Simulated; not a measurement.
# KBiS2: energies, forces and stress near the listed structure

Aim: see how energy, forces, stress and gap of KBiS2 answer to random distortions, swapped elements, distortions that keep the symmetry. Nothing is relaxed unless a step says so.

Computed with an electronic-structure code (DFT PBEsol, scalar-relativistic, plane waves, PAW, unless a step's input says otherwise).

1 further run of the same task is left out (set aside as unsound or not needed).

## Step 1: The system as given

The structure is trigonal, space group R-3m (No. 166). The conventional cell has a = 4.129 Å, b = 4.129 Å, c = 22.090 Å, α = 90.00°, β = 90.00°, γ = 120.00°. K (site symmetry -3m) is surrounded by 6 S at 3.18 Å. Around Bi (site symmetry -3m) lie 6 S at 2.85 Å. Around S (site symmetry 3m) lie 3 Bi at 2.85 Å and 3 K at 3.18 Å.

As a file:

```cif
data_structure
_symmetry_space_group_name_H-M 'R-3m:H'
_symmetry_Int_Tables_number 166
_cell_length_a 4.1288
_cell_length_b 4.1288
_cell_length_c 22.0904
_cell_angle_alpha 90.000
_cell_angle_beta 90.000
_cell_angle_gamma 120.000
_cell_volume 326.12
loop_
_atom_site_label
_atom_site_type_symbol
_atom_site_symmetry_multiplicity
_atom_site_Wyckoff_symbol
_atom_site_fract_x
_atom_site_fract_y
_atom_site_fract_z
_atom_site_occupancy
K1 K 3 b 0.33333 0.66667 0.16667 1
Bi1 Bi 3 a 0.00000 0.00000 0.00000 1
S1 S 6 c 0.66667 0.33333 0.07106 1
```

The structure comes from the Crystallography Open Database.

## Step 2: Random moves and strain, cell strained

What differs from the listed cell: strain xx, yy, zz, yz, xz, xy = -4.0, -3.1, -3.5, +0.9, -0.9, +2.0 %; atoms moved by 0.06 Å root mean square, at most 0.08 Å.

File input.yaml:

```yaml
crystal:
  lattice:
    - [1.9385042817, 1.2615046192, 7.1010600402]
    - [-2.0230769555, 1.1789286685, 7.1381366421]
    - [-0.113799208, -2.2451540633, 7.0879896522]
  atoms:
    - { symbol: K, position: [0.5064614523, 0.5023149666, 0.4899320705] }
    - { symbol: Bi, position: [-0.0060330586, 0.0070167458, 0.0038143224] }
    - { symbol: S, position: [0.7353528414, 0.7422119813, 0.7267258405] }
    - { symbol: S, position: [0.2642163429, 0.2484587284, 0.2795277666] }
basis:
  ecutwfc: 420
kpoints:
  mp_grid: { grid: [9, 9, 9] }
hamiltonian:
  xc: pbesol
scf:
  occupations: { method: gaussian, width: 0.02 }
output:
  forces: true
  stress: true
  eigenvalues: true
```

Started as:

```sh
$ dft run input.yaml --threads 1 --pin off --max-ram 1331MiB --backend cpu --events-out ev --progress --plain --runs-dir out
```

Output, cut to the lines that bear on the results:

```text
Warning: RAYON_NUM_THREADS=1 ignored (pool sized by the plan → 1); use --threads N
[...]
Pseudopotentials: kind: paw
Pseudopotential: K, paw, valence charge 9, recommended cutoff 420 eV (normal), K.paw
Pseudopotential: Bi, paw, valence charge 15, recommended cutoff 420 eV (normal), Bi.paw
Pseudopotential: S, paw, valence charge 6, recommended cutoff 420 eV (normal), S.paw
Functional definition: PBEsol
[...]
Crystal: 4 atoms, lattice volume = 97.537 Å³
Basis set: ecut = 420 eV, 1925 PW (Γ), FFT grids on a1−a2, a2−a3, a3, exchange–correlation on 54×54×100 points (8 copies of the dense FFT grid, shifted against one another)
Bands: 22, of which v1, the nominal top of the filled ones, is band 18 counted from 1 (17 counted from 0)
Symmetry: 1 space group operations
Space group: P1 (ITA 1), of the structure as read, at distance tolerance 4.6e-5 Å
k-points: 365 of 729 (time reversal used)
[...]
SCF iter   1: F=—  HF=-15530.872300 eV  |F-HF|=—  |Δ(HF+E_count)|=         —  Δρ=4.60e-3  dr2=3.48e-2  ethr=1.77e-3  ⟨swp⟩=7.3  Hψ=43397  notcnv=0
[...]
SCF iter   7: F=-15530.860734 eV  HF=-15530.860734 eV  |F-HF|=3.40e-8  |Δ(HF+E_count)|=   4.05e-7  Δρ=7.03e-6  dr2=8.87e-8  ethr=2.78e-10  ⟨swp⟩=3.6  Hψ=32230  notcnv=0
[...]
SCF converged after 7 iterations
Free energy (F): -15530.860734 eV
[...]
E sigma→0 (E₀):  -15530.860734 eV
Fermi energy:    7.896573 eV
[...]
--- Forces (eV/Å), atoms counted from 1 ---
  atom   1  K      0.00273876    -0.07578537     0.07875176
  atom   2  Bi     0.12411988     0.02371741    -0.55958269
  atom   3  S      0.01336780    -0.40690067     1.25128572
  atom   4  S     -0.14022515     0.45896728    -0.77028985
[...]
--- Stress (GPa, compression-positive) ---
        5.802527      -0.752457       0.148506
       -0.752457       7.819065      -2.000133
        0.148506      -2.000134       6.811936
  P = ⅓ Tr σ = 6.8112 GPa (68.112 kbar)
--- Band table (eV; the first three rows and the last of 365) ---
  k-point 0: bands = ["-21.8377", "-15.0725", "-15.0674", "-15.0532", "-15.0338", "-15.0279", "-6.9075", "-5.8433", "-5.3401", "-5.3343", "-4.0753", "-0.3688", "5.2250", "5.6825", "5.8720", "6.0366", "6.1175", "6.2668", "8.5477", "10.1343", "10.4898", "11.8592"]
[...]
```

Run time: 2.5 min. Hardware: 1 thread of an x86-64 CPU, shared host; peak memory 0.85 GiB.

Sizes of the forces (eV/Å): K1 0.11, Bi2 0.57, S3 1.32, S4 0.91.

## Step 3: A change within the space group

What differs from the listed cell: strain xx, yy, zz, yz, xz, xy = +5.8, +5.8, -0.2, +0.0, +0.0, +0.0 %; atoms moved by 0.06 Å root mean square, at most 0.08 Å.

File input.yaml:

```yaml
crystal:
  lattice:
    - [2.1836797296, 1.2607480797, 7.3471230966]
    - [-2.1836797296, 1.2607480797, 7.3471230966]
    - [0.0, -2.5214961593, 7.3471230966]
  atoms:
    - { symbol: K, position: [0.5, 0.5, 0.5] }
    - { symbol: Bi, position: [0.0, 0.0, 0.0] }
    - { symbol: S, position: [0.7415711607, 0.7415711607, 0.7415711607] }
    - { symbol: S, position: [0.2584288393, 0.2584288393, 0.2584288393] }
basis:
  ecutwfc: 420
kpoints:
  mp_grid: { grid: [9, 9, 9] }
hamiltonian:
  xc: pbesol
scf:
  occupations: { method: gaussian, width: 0.02 }
output:
  forces: true
  stress: true
  eigenvalues: true
```

Started as:

```sh
$ dft run input.yaml --threads 1 --pin off --max-ram 1331MiB --backend cpu --events-out ev --progress --plain --runs-dir out
```

Output, cut to the lines that bear on the results:

```text
Warning: RAYON_NUM_THREADS=1 ignored (pool sized by the plan → 1); use --threads N
[...]
Pseudopotentials: kind: paw
Pseudopotential: K, paw, valence charge 9, recommended cutoff 420 eV (normal), K.paw
Pseudopotential: Bi, paw, valence charge 15, recommended cutoff 420 eV (normal), Bi.paw
Pseudopotential: S, paw, valence charge 6, recommended cutoff 420 eV (normal), S.paw
Functional definition: PBEsol
[...]
Crystal: 4 atoms, lattice volume = 121.363 Å³
Basis set: ecut = 420 eV, 2377 PW (Γ), FFT grids on a1−a3, a2−a3, a3, exchange–correlation on 60×60×108 points (8 copies of the dense FFT grid, shifted against one another)
Bands: 22, of which v1, the nominal top of the filled ones, is band 18 counted from 1 (17 counted from 0)
Symmetry: 12 space group operations
Space group: R-3m (ITA 166), of the structure as read, at distance tolerance 5.0e-5 Å
k-points: 85 of 729
[...]
SCF iter   1: F=—  HF=-15530.711944 eV  |F-HF|=—  |Δ(HF+E_count)|=         —  Δρ=4.52e-3  dr2=5.72e-2  ethr=1.77e-3  ⟨swp⟩=8.1  Hψ=9919  notcnv=0
[...]
SCF iter   6: F=-15530.696338 eV  HF=-15530.696338 eV  |F-HF|=9.06e-8  |Δ(HF+E_count)|=   1.58e-6  Δρ=6.24e-6  dr2=5.53e-8  ethr=2.78e-10  ⟨swp⟩=7.0  Hψ=9466  notcnv=0
[...]
SCF converged after 6 iterations
Free energy (F): -15530.696338 eV
[...]
E sigma→0 (E₀):  -15530.696338 eV
Fermi energy:    4.863013 eV
[...]
--- Forces (eV/Å), atoms counted from 1 ---
  atom   1  K      0.00000000     0.00000000    -0.00000000
  atom   2  Bi     0.00000000     0.00000000     0.00000000
  atom   3  S      0.00000000    -0.00000000    -0.90343631
  atom   4  S      0.00000000     0.00000000     0.90343631
[...]
--- Stress (GPa, compression-positive) ---
       -6.609819       0.000000       0.000000
        0.000000      -6.609819       0.000000
       -0.000000       0.000000      -4.732525
  P = ⅓ Tr σ = -5.9841 GPa (-59.841 kbar)
--- Band table (eV; the first three rows and the last of 85) ---
[... band rows left out ...]
[...]
```

Run time: 37 s. Hardware: 1 thread of an x86-64 CPU, shared host; peak memory 0.5 GiB.

## Step 4: A distortion that keeps the symmetry

Against the listed cell: strain xx, yy, zz, yz, xz, xy = -2.0, -2.0, -8.0, +0.0, +0.0, +0.0 %; atoms moved by 0.15 Å root mean square, at most 0.21 Å.

File input.yaml:

```yaml
crystal:
  lattice:
    - [2.0235030291, 1.1682700185, 6.7757914593]
    - [-2.0235030291, 1.1682700185, 6.7757914593]
    - [0.0, -2.3365400371, 6.7757914593]
  atoms:
    - { symbol: K, position: [0.5, 0.5, 0.5] }
    - { symbol: Bi, position: [0.0, 0.0, 0.0] }
    - { symbol: S, position: [0.7473329016, 0.7473329016, 0.7473329016] }
    - { symbol: S, position: [0.2526670984, 0.2526670984, 0.2526670984] }
basis:
  ecutwfc: 420
kpoints:
  mp_grid: { grid: [9, 9, 9] }
hamiltonian:
  xc: pbesol
scf:
  occupations: { method: gaussian, width: 0.02 }
output:
  forces: true
  stress: true
  eigenvalues: true
```

Started as:

```sh
$ dft run input.yaml --threads 1 --pin off --max-ram 1331MiB --backend cpu --events-out ev --progress --plain --runs-dir out
```

Output, cut to the lines that bear on the results:

```text
Warning: RAYON_NUM_THREADS=1 ignored (pool sized by the plan → 1); use --threads N
[...]
Pseudopotentials: kind: paw
Pseudopotential: K, paw, valence charge 9, recommended cutoff 420 eV (normal), K.paw
Pseudopotential: Bi, paw, valence charge 15, recommended cutoff 420 eV (normal), Bi.paw
Pseudopotential: S, paw, valence charge 6, recommended cutoff 420 eV (normal), S.paw
Functional definition: PBEsol
[...]
Crystal: 4 atoms, lattice volume = 96.108 Å³
Basis set: ecut = 420 eV, 1889 PW (Γ), FFT grids on a1−a3, a2−a3, a3, exchange–correlation on 60×60×96 points (8 copies of the dense FFT grid, shifted against one another)
Bands: 22, of which v1, the nominal top of the filled ones, is band 18 counted from 1 (17 counted from 0)
Symmetry: 12 space group operations
Space group: R-3m (ITA 166), of the structure as read, at distance tolerance 4.6e-5 Å
k-points: 85 of 729
[...]
SCF iter   1: F=—  HF=-15530.842761 eV  |F-HF|=—  |Δ(HF+E_count)|=         —  Δρ=4.53e-3  dr2=3.54e-2  ethr=1.77e-3  ⟨swp⟩=8.0  Hψ=10196  notcnv=0
[...]
SCF iter   6: F=-15530.831076 eV  HF=-15530.831076 eV  |F-HF|=3.66e-8  |Δ(HF+E_count)|=   5.36e-7  Δρ=5.78e-6  dr2=4.04e-8  ethr=2.78e-10  ⟨swp⟩=6.6  Hψ=9599  notcnv=0
[...]
SCF converged after 6 iterations
Free energy (F): -15530.831076 eV
[...]
E sigma→0 (E₀):  -15530.831076 eV
Fermi energy:    7.764131 eV
[...]
--- Forces (eV/Å), atoms counted from 1 ---
  atom   1  K     -0.00000000     0.00000000    -0.00000000
  atom   2  Bi     0.00000000     0.00000000    -0.00000000
  atom   3  S      0.00000000     0.00000000    -0.99753249
  atom   4  S      0.00000000    -0.00000000     0.99753249
[...]
--- Stress (GPa, compression-positive) ---
        3.079990       0.000000       0.000000
        0.000000       3.079990      -0.000000
       -0.000000      -0.000000       4.068262
  P = ⅓ Tr σ = 3.4094 GPa (34.094 kbar)
--- Band table (eV; the first three rows and the last of 85) ---
[... band rows left out ...]
[...]
```

Wall time 24 s (1 thread of an x86-64 CPU, shared host); peak memory 0.47 GiB.

## Step 5: A change within the space group

Against the listed cell: strain xx, yy, zz, yz, xz, xy = +0.5, +0.5, -1.0, +0.0, +0.0, +0.0 %; atoms moved by 0.06 Å root mean square, at most 0.08 Å.

File input.yaml:

```yaml
crystal:
  lattice:
    - [2.0742459508, 1.1975664581, 7.2881417019]
    - [-2.0742459508, 1.1975664581, 7.2881417019]
    - [0.0, -2.3951329161, 7.2881417019]
  atoms:
    - { symbol: K, position: [0.5, 0.5, 0.5] }
    - { symbol: Bi, position: [0.0, 0.0, 0.0] }
    - { symbol: S, position: [0.7338888393, 0.7338888393, 0.7338888393] }
    - { symbol: S, position: [0.2661111607, 0.2661111607, 0.2661111607] }
basis:
  ecutwfc: 420
kpoints:
  mp_grid: { grid: [9, 9, 9] }
hamiltonian:
  xc: pbesol
scf:
  occupations: { method: gaussian, width: 0.02 }
output:
  forces: true
  stress: true
  eigenvalues: true
```

Started as:

```sh
$ dft run input.yaml --threads 1 --pin off --max-ram 1331MiB --backend cpu --events-out ev --progress --plain --runs-dir out
```

Output, cut to the lines that bear on the results:

```text
Warning: RAYON_NUM_THREADS=1 ignored (pool sized by the plan → 1); use --threads N
[...]
Pseudopotentials: kind: paw
Pseudopotential: K, paw, valence charge 9, recommended cutoff 420 eV (normal), K.paw
Pseudopotential: Bi, paw, valence charge 15, recommended cutoff 420 eV (normal), Bi.paw
Pseudopotential: S, paw, valence charge 6, recommended cutoff 420 eV (normal), S.paw
Functional definition: PBEsol
[...]
Crystal: 4 atoms, lattice volume = 108.625 Å³
Basis set: ecut = 420 eV, 2101 PW (Γ), FFT grids on a1−a3, a2−a3, a3, exchange–correlation on 60×60×108 points (8 copies of the dense FFT grid, shifted against one another)
Bands: 22, of which v1, the nominal top of the filled ones, is band 18 counted from 1 (17 counted from 0)
Symmetry: 12 space group operations
Space group: R-3m (ITA 166), of the structure as read, at distance tolerance 4.8e-5 Å
k-points: 85 of 729
[...]
SCF iter   1: F=—  HF=-15531.097859 eV  |F-HF|=—  |Δ(HF+E_count)|=         —  Δρ=4.36e-3  dr2=3.69e-2  ethr=1.77e-3  ⟨swp⟩=7.4  Hψ=9934  notcnv=0
[...]
SCF iter   6: F=-15531.085860 eV  HF=-15531.085859 eV  |F-HF|=9.77e-8  |Δ(HF+E_count)|=   2.16e-6  Δρ=6.02e-6  dr2=6.54e-8  ethr=2.78e-10  ⟨swp⟩=7.0  Hψ=9551  notcnv=0
[...]
SCF converged after 6 iterations
Free energy (F): -15531.085860 eV
[...]
E sigma→0 (E₀):  -15531.085860 eV
Fermi energy:    6.421548 eV
[...]
--- Forces (eV/Å), atoms counted from 1 ---
  atom   1  K     -0.00000000     0.00000000    -0.00000000
  atom   2  Bi     0.00000000     0.00000000     0.00000000
  atom   3  S      0.00000000     0.00000000     0.51500662
  atom   4  S     -0.00000000    -0.00000000    -0.51500662
[...]
--- Stress (GPa, compression-positive) ---
       -0.102982       0.000000       0.000000
        0.000000      -0.102982       0.000000
        0.000000       0.000000       0.935549
  P = ⅓ Tr σ = 0.2432 GPa (2.432 kbar)
--- Band table (eV; the first three rows and the last of 85) ---
[... band rows left out ...]
[...]
```

It took 28 s on 1 thread of an x86-64 CPU, shared host; peak memory 0.49 GiB.

## Step 6: Substitution of an element, cell strained: K → Rb, first probe

Against the listed cell: Rb takes all sites of K, and lengths are scaled by 1.018 as a first guess of the size; strain xx, yy, zz, yz, xz, xy = -2.2, -2.2, -2.2, +0.0, +0.0, +0.0 %.

File input.yaml:

```yaml
crystal:
  lattice:
    - [2.05503916, 1.1864774122, 7.3300853658]
    - [-2.05503916, 1.1864774122, 7.3300853658]
    - [0.0, -2.3729548244, 7.3300853658]
  atoms:
    - { symbol: Rb, position: [0.5, 0.5, 0.5] }
    - { symbol: Bi, position: [0.0, 0.0, 0.0] }
    - { symbol: S, position: [0.73773, 0.73773, 0.73773] }
    - { symbol: S, position: [0.26227, 0.26227, 0.26227] }
basis:
  ecutwfc: 420
kpoints:
  mp_grid: { grid: [6, 6, 6] }
hamiltonian:
  xc: pbesol
scf:
  occupations: { method: gaussian, width: 0.1 }
output:
  forces: true
  stress: true
  eigenvalues: true
```

Started as:

```sh
$ dft run input.yaml --threads 1 --pin off --max-ram 1331MiB --backend cpu --events-out ev --progress --plain --runs-dir out
```

Output, cut to the lines that bear on the results:

```text
Warning: RAYON_NUM_THREADS=1 ignored (pool sized by the plan → 1); use --threads N
[...]
Pseudopotentials: kind: paw
Pseudopotential: Rb, paw, valence charge 9, recommended cutoff 420 eV (normal), Rb.paw
Pseudopotential: Bi, paw, valence charge 15, recommended cutoff 420 eV (normal), Bi.paw
Pseudopotential: S, paw, valence charge 6, recommended cutoff 420 eV (normal), S.paw
Functional definition: PBEsol
[...]
Crystal: 4 atoms, lattice volume = 107.236 Å³
Basis set: ecut = 420 eV, 2053 PW (Γ), FFT grids on a1−a3, a2−a3, a3, exchange–correlation on 60×60×108 points (8 copies of the dense FFT grid, shifted against one another)
Bands: 22, of which v1, the nominal top of the filled ones, is band 18 counted from 1 (17 counted from 0)
Symmetry: 12 space group operations
Space group: R-3m (ITA 166), of the structure as read, at distance tolerance 4.8e-5 Å
k-points: 32 of 216
[...]
SCF iter   1: F=—  HF=-17231.972791 eV  |F-HF|=—  |Δ(HF+E_count)|=         —  Δρ=4.24e-3  dr2=3.68e-2  ethr=1.77e-3  ⟨swp⟩=6.6  Hψ=3569  notcnv=0
[...]
SCF iter   6: F=-17231.961621 eV  HF=-17231.961621 eV  |F-HF|=8.90e-8  |Δ(HF+E_count)|=   2.74e-6  Δρ=5.53e-6  dr2=4.20e-8  ethr=2.78e-10  ⟨swp⟩=5.1  Hψ=4185  notcnv=0
[...]
SCF converged after 6 iterations
Free energy (F): -17231.961621 eV
[...]
E sigma→0 (E₀):  -17231.961621 eV
Fermi energy:    7.188873 eV
[...]
--- Forces (eV/Å), atoms counted from 1 ---
  atom   1  Rb    -0.00000000     0.00000000     0.00000000
  atom   2  Bi    -0.00000000     0.00000000     0.00000000
  atom   3  S      0.00000000     0.00000000    -0.30544641
  atom   4  S      0.00000000    -0.00000000     0.30544641
[...]
--- Stress (GPa, compression-positive) ---
        1.046632       0.000000       0.000000
        0.000000       1.046632      -0.000000
        0.000000      -0.000000       2.384450
  P = ⅓ Tr σ = 1.4926 GPa (14.926 kbar)
--- Band table (eV; the first three rows and the last of 32) ---
[... band rows left out ...]
[...]
```

Wall time 16 s (1 thread of an x86-64 CPU, shared host); peak memory 0.41 GiB.

## Step 7: Substitution of an element, cell strained: K → Rb

input.yaml, as its differences from that of step 6:

```diff
@@ -13,3 +13,3 @@
 kpoints:
-  mp_grid: { grid: [6, 6, 6] }
+  mp_grid: { grid: [9, 9, 9] }
 hamiltonian:
@@ -17,3 +17,3 @@
 scf:
-  occupations: { method: gaussian, width: 0.1 }
+  occupations: { method: gaussian, width: 0.02 }
 output:
```

Started as:

```sh
$ dft run input.yaml --threads 1 --pin off --max-ram 1331MiB --backend cpu --events-out ev --progress --plain --runs-dir out
```

Output, cut to the lines that bear on the results:

```text
Warning: RAYON_NUM_THREADS=1 ignored (pool sized by the plan → 1); use --threads N
[...]
Pseudopotentials: kind: paw
Pseudopotential: Rb, paw, valence charge 9, recommended cutoff 420 eV (normal), Rb.paw
Pseudopotential: Bi, paw, valence charge 15, recommended cutoff 420 eV (normal), Bi.paw
Pseudopotential: S, paw, valence charge 6, recommended cutoff 420 eV (normal), S.paw
Functional definition: PBEsol
[...]
Crystal: 4 atoms, lattice volume = 107.236 Å³
Basis set: ecut = 420 eV, 2053 PW (Γ), FFT grids on a1−a3, a2−a3, a3, exchange–correlation on 60×60×108 points (8 copies of the dense FFT grid, shifted against one another)
Bands: 22, of which v1, the nominal top of the filled ones, is band 18 counted from 1 (17 counted from 0)
Symmetry: 12 space group operations
Space group: R-3m (ITA 166), of the structure as read, at distance tolerance 4.8e-5 Å
k-points: 85 of 729
[...]
SCF iter   1: F=—  HF=-17231.975430 eV  |F-HF|=—  |Δ(HF+E_count)|=         —  Δρ=4.30e-3  dr2=3.80e-2  ethr=1.77e-3  ⟨swp⟩=7.4  Hψ=10027  notcnv=0
[...]
SCF iter   6: F=-17231.964131 eV  HF=-17231.964131 eV  |F-HF|=9.33e-8  |Δ(HF+E_count)|=   2.87e-6  Δρ=5.71e-6  dr2=4.35e-8  ethr=2.78e-10  ⟨swp⟩=5.0  Hψ=10731  notcnv=0
[...]
SCF converged after 6 iterations
Free energy (F): -17231.964131 eV
[...]
E sigma→0 (E₀):  -17231.964131 eV
Fermi energy:    7.196343 eV
[...]
--- Forces (eV/Å), atoms counted from 1 ---
  atom   1  Rb    -0.00000000     0.00000000     0.00000000
  atom   2  Bi    -0.00000000    -0.00000000     0.00000000
  atom   3  S      0.00000000     0.00000000    -0.31045316
  atom   4  S      0.00000000    -0.00000000     0.31045316
[...]
--- Stress (GPa, compression-positive) ---
        1.037567       0.000000       0.000000
        0.000000       1.037567      -0.000000
        0.000000      -0.000000       2.395508
  P = ⅓ Tr σ = 1.4902 GPa (14.902 kbar)
--- Band table (eV; the first three rows and the last of 85) ---
[... band rows left out ...]
[...]
```

It took 38 s on 1 thread of an x86-64 CPU, shared host; peak memory 0.49 GiB.

## Step 8: Summary of results

```
step                                               case  energy (meV/atom)  pressure (GPa)  largest force (eV/Å)  gap on the mesh (eV)
   2             random moves and strain, cell strained               +0.0             6.8                  1.32                  1.15
   3                    a change within the space group              +41.1            -6.0                  0.90                  1.22
   4               a distortion that keeps the symmetry               +7.4             3.4                  1.00                  1.51
   5                    a change within the space group              -56.3             0.2                  0.52                  1.12
   7  substitution of an element, cell strained: K → Rb                n/a             1.5                  0.31                  1.34
```

Energies are counted from step 2, with the smearing taken to zero. Other atoms or functionals have another zero of energy (n/a). 

Among the distorted cells of the listed formula and level the largest force, 1.32 eV/Å, acts on S3 in step 2. Among the distorted cells of the listed formula and level the gap runs from 1.12 eV to 1.51 eV. Spin-orbit coupling is left out, which matters for the bands of Bi.

The gaps are Kohn-Sham values of a semilocal functional, not quasiparticle or optical gaps. Such gaps usually fall short of the measured ones; spin-orbit coupling, left out here, narrows gaps with Bi, so the two errors partly cancel.
